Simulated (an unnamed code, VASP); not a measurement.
CoO: VASP beside the unnamed code

INCAR

```
SYSTEM = CoO
ALGO = Normal
EDIFF = 1E-7
ENCUT = 520
GGA = PE
ISIF = 2
ISMEAR = 0
LASPH = .TRUE.
LCHARG = .TRUE.
LELF = .TRUE.
LREAL = .FALSE.
LVHAR = .TRUE.
LWAVE = .FALSE.
NBANDS = 14
NELM = 100
PREC = Accurate
SIGMA = 0.05
```

File KPOINTS:

```
k-points
0
G
  14 14 14
  0 0 0
```

Contents of POSCAR:

```
CoO
1.0
    0.0000000000      2.0371302701      2.0371302701
    2.0371302701      0.0000000000      2.0371302701
    2.0371302701      2.0371302701      0.0000000000
Co O
1 1
Direct
    0.0000000000      0.0000000000      0.0000000000
    0.5000000000      0.5000000000      0.5000000000
```

Input for the unnamed code:

```yaml
crystal:
  lattice:
    - [0.0, 2.0371302701, 2.0371302701]
    - [2.0371302701, 0.0, 2.0371302701]
    - [2.0371302701, 2.0371302701, 0.0]
  atoms:
    - { symbol: Co, position: [0.0, 0.0, 0.0] }
    - { symbol: O, position: [0.5, 0.5, 0.5] }
basis:
  ecutwfc: 420
  ecutrho_ratio: 4
kpoints:
  mp_grid: { grid: [14, 14, 14] }
hamiltonian:
  xc: pbe
scf:
  occupations: { method: gaussian, width: 0.05 }
output:
  forces: true
  stress: true
  eigenvalues: true
```

Alike in both runs: task single point; functional PBE; k mesh 14 × 14 × 14; occupations gaussian, width 0.05 eV; no spin polarisation.

|  | VASP | unnamed code |
| --- | --- | --- |
| version | VASP 6.6.1 | unnamed code |
| potentials or method | VASP PAW PBE potentials, release 64 (Co, O) | scalar-relativistic, plane waves, PAW |
| plane-wave cutoff (eV) | 520 | 420 |
| valence electrons in the cell | 15 | 23 |

|  | VASP | unnamed code | unnamed code less VASP |
| --- | --- | --- | --- |
| gap on the k mesh at the Fermi level (eV) | none | none | - |
| pressure (GPa) | 4.9 | 4.8 | -0.06 |

A gap of «none» marks a metal or a gap that the smearing closes. The two sets of potentials don't hold the same shells in valence.

Caveats: an odd number of electrons without spin polarisation forces a metal; a magnetic or distorted state may lie lower; the run has no spin polarisation; semilocal functionals often make such compounds metallic where correlation or magnetic order opens a gap, which also shifts bond lengths. Spin polarisation is off, so any magnetic state and its effect on volume and gap are missing.

How long it took:

- unnamed code: 1.8 s of wall time on 1 thread of an Intel Xeon Platinum 8259CL (Skylake/Cascade Lake), started by `dft run input.yaml --threads 1 --pin off --max-ram 2560MiB --backend cpu --events-out ev --progress --plain --runs-dir out`.

Each time is that of a single run on a host shared with other jobs, which can slow it. A run may also have computed things that aren't shown. The unnamed code was a development build. These times show the scale of the cost.
